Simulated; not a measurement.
# Bands of CaZn2P2

```yaml
crystal:
  lattice:
    - [4.03800, 0.00000, 0.00000]
    - [-2.01900, 3.49701, 0.00000]
    - [0.00000, 0.00000, 6.83600]
  atoms:
    - { symbol: Ca, position: [0.00000, 0.00000, 0.00000] }
    - { symbol: Zn, position: [0.33333, 0.66667, 0.63180] }
    - { symbol: Zn, position: [0.66667, 0.33333, 0.36820] }
    - { symbol: P, position: [0.33333, 0.66667, 0.26060] }
    - { symbol: P, position: [0.66667, 0.33333, 0.73940] }
```

Atom numbers follow the list: Ca1, Zn2, Zn3, P4, P5.

The conventional cell has a = 4.038 Å, b = 4.038 Å, c = 6.836 Å, α = 90.00°, β = 90.00°, γ = 120.00°. Ca (atom 1) has 6 P at 2.93 Å as nearest neighbours. Around Zn (atom 2) lie 4 P at 2.44 to 2.54 Å. Around P (atom 4) lie 4 Zn at 2.44 to 2.54 Å.

The cell is COD entry 7221217, as deposited and not checked against the literature; nothing was relaxed.

The calculation used DFT, PBE, all-electron LAPW, scalar-relativistic.

Settings: a Γ-centred 10×10×5 k mesh, Fermi–Dirac smearing of 0.05 eV, basis error target 0.5 meV/atom, no spin polarisation.

Points in fractions of the reciprocal vectors of this cell: Γ (0, 0, 0), M (0.5, 0, 0), K (0.333, 0.333, 0), A (0, 0, 0.5), L (0.5, 0, 0.5), H (0.333, 0.333, 0.5). The path joins them by straight lines in the order Γ–M–K–Γ–A–L–H–A–L; legs that retrace an earlier one aren't tabulated. Energies are in eV from the top of the valence band.

Question: Is there a gap, and where are the band edges?

Answer: 0.88 eV, indirect from Γ to M (0.5, 0, 0).

Question: List the levels between -8 and 4 eV at the symmetry points.

Answer: 
Γ: -7.43 (×2), -7.36 (×2), -7.12 (×2), -7.09, -7.01, -6.87 (×2), -5.37, -1.32 (×2), -0.09, 0.00 (×2), 1.02, 1.70, 2.28, 2.72 (×2), 3.55 (×2)
M: -7.32, -7.30, -7.26, -7.22, -7.15, -7.09, -7.06, -6.97, -6.88, -6.77, -5.61, -4.50, -3.15, -2.44, -2.25, -1.45, 0.88, 2.86, 2.93
K: -7.29, -7.27 (×2), -7.22, -7.17, -7.09 (×2), -6.95, -6.71 (×2), -4.96 (×2), -4.38, -2.49 (×2), -2.31, 2.91, 3.21 (×2), 3.81 (×2)
A: -7.44 (×2), -7.36 (×2), -7.34, -7.11 (×2), -6.98, -6.88 (×2), -4.10, -2.17, -0.82 (×2), -0.76 (×2), 1.07, 2.22, 2.77 (×2)
L: -7.39, -7.30, -7.26, -7.22, -7.15, -7.09, -7.07, -6.93, -6.88, -6.76, -5.56, -5.09, -2.69, -2.59, -1.21, -1.20, 1.22, 1.84, 2.39, 2.49, 3.76
H: -7.28 (×3), -7.21, -7.19, -7.10 (×2), -6.97, -6.70 (×2), -5.16 (×2), -4.01, -2.93, -1.88 (×2), 2.10 (×2), 4.00

The run behind this (5 atoms in its input) took 45 s (wall time) on 2 threads (processor not recorded). The program was a development build.
